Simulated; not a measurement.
**Calculated gradients around a point defect for Li2S with an S vacancy**

Defect: an S vacancy, cell charge +2, 23 atoms; a supercell of Li2S (antifluorite type, Fm-3m) built from a computed structure from the Materials Project (it need not be an observed phase), with the ions relaxed around the defect (PBE).

Space group Fm-3m (No. 225); a = 11.3407 Å.

| site | Wyckoff | site symmetry | x | y | z |
| --- | --- | --- | --- | --- | --- |
| Li1 | 32f | .3m | 0.3796 | 0.3796 | 0.3796 |
| Li4 | 32f | .3m | 0.8565 | 0.6435 | 0.6435 |
| S17 | 24d | m.mm | 0.2500 | 0.2500 | 0.0000 |
| S23 | 4b | m-3m | 0.5000 | 0.5000 | 0.5000 |

One atom of each set is listed; the run and its k-mesh use a cell of 23 atoms with edges of 8.02, 8.02, 8.02 Å.

The vacancy sits at fractional position (0.0000, 0.0000, 0.0000).

Level of theory: DFT, PBE, plane waves and PAW, scalar-relativistic, 420 eV cutoff, Γ-centred 3×3×3 k-points, Fermi–Dirac smearing 0.01 eV, cell charge +2.

Conventions: |V_zz| ≥ |V_yy| ≥ |V_xx|, η = (V_xx − V_yy)/V_zz, C_Q = eQV_zz/h.

Moments used: Q(7Li) = -40.10 mb; Q(33S) = -69.40 mb.

Task: List the sites by distance from the defect with their parameters.

Result: The run is not spin-polarised.

| site | atoms alike | distance (Å) | V_zz (10²¹ V/m²) | η | C_Q (MHz) |
| --- | --- | --- | --- | --- | --- |
| Li4 | 8 | 2.82 | 0.30 | 0.00 | -0.288 |
| S17 | 6 | 4.01 | -1.01 | 0.57 | 1.70 |
| Li1 | 8 | 4.72 | -0.027 | 0.00 | 0.026 |
| S23 | 1 | 5.67 | 0.00 | – | 0 |

In the pure host every site is cubic and has no gradient, so all of these come from the defect and its images; values under about 0.05 can also be noise of the relaxation.

The defect repeats with the cell of 23 atoms, so it feels its images. S17, Li1 and S23 lie about as near to a second image as to the first, so V_zz and η there (zeros too) aren't those beside a lone defect. A uniform background compensates the cell's charge. With these PAW files V_zz is typically within 2 to 3 % of all-electron values, but misses above 10 % occur on Li. The cell keeps the host's lattice, and with the defect in it the PBE pressure is 7 GPa (in a charged cell this depends on the convention for the mean potential).

The relaxation (4 steps) took 13 s of wall time (13 s of CPU time) and 0.67 GiB at its peak, on 1 thread of AMD EPYC 9R45 96-Core Processor (Zen 5) (x86_64; 32 cores open to the job, memory cap 2.5 GiB, no GPU), a shared host with a load of 0.5 a core.
